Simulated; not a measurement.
Put HfSi in P4/mmm (No. 123): Hf on 2g and 1c; Si on 2e and 1a.

These are results of DFT PBE, scalar-relativistic, plane waves, PAW, not measurements. Cutoff 420 eV, Γ-centred mesh, Gaussian smearing, no spin polarisation.

Formation energies are uncorrected and refer to the elements' standard structures at the same level.

Question: Predict the relaxed structure.

Answer:

Space group P4/mmm (No. 123). a = 3.657 Å, b = 3.657 Å, c = 9.170 Å, α = 90.00°, β = 90.00°, γ = 90.00°
```
atom  site  symmetry       x       y       z
  Hf    2g       4mm  0.0000  0.0000  0.7144
  Hf    1c     4/mmm  0.5000  0.5000  0.0000
  Si    2e      mmm.  0.5000  0.0000  0.5000
  Si    1a     4/mmm  0.0000  0.0000  0.0000
```

Around Hf on a site of symmetry 4mm lie 5 Si at 2.62–2.68 Å; Hf on a site of symmetry 4/mmm is surrounded by 4 Si at 2.59 Å; Si on a site of symmetry mmm is surrounded by 4 Si at 2.59 Å and 4 Hf at 2.68 Å; Si on a site of symmetry 4/mmm is surrounded by 6 Hf at 2.59–2.62 Å. Another local minimum with the same sites may exist.

Question: Where does its energy lie, and is it a metal?

Answer: The energy over the elements is −0.16 eV/atom and the gap on the 10×10×4 mesh of the 6-atom cell is 0 eV (a metal).

The last run used Gaussian smearing of 0.10 eV. These runs have no spin–orbit coupling, which can matter for Hf. A structure relaxed within its symmetry needn't be a true minimum. Another cell of HfSi relaxed alike, in Pnma (a cell as deposited in COD), lies 0.66 eV/atom lower, so this cell isn't the stable form at this level.

Wall times, where recorded: PBE single point (6 atoms), 5.5 s; PBE cell relaxation (4 runs, 6 to 8 atoms), 28 s to 6.7 min each. They ran on one thread of Arm Neoverse V1. Launch command: `dft run input.yaml --threads 1 --pin off --max-ram 2560MiB --backend cpu --events-out ev --progress --plain --runs-dir out`. This isn't a like-for-like benchmark. The hosts were shared, and the program was a development build.
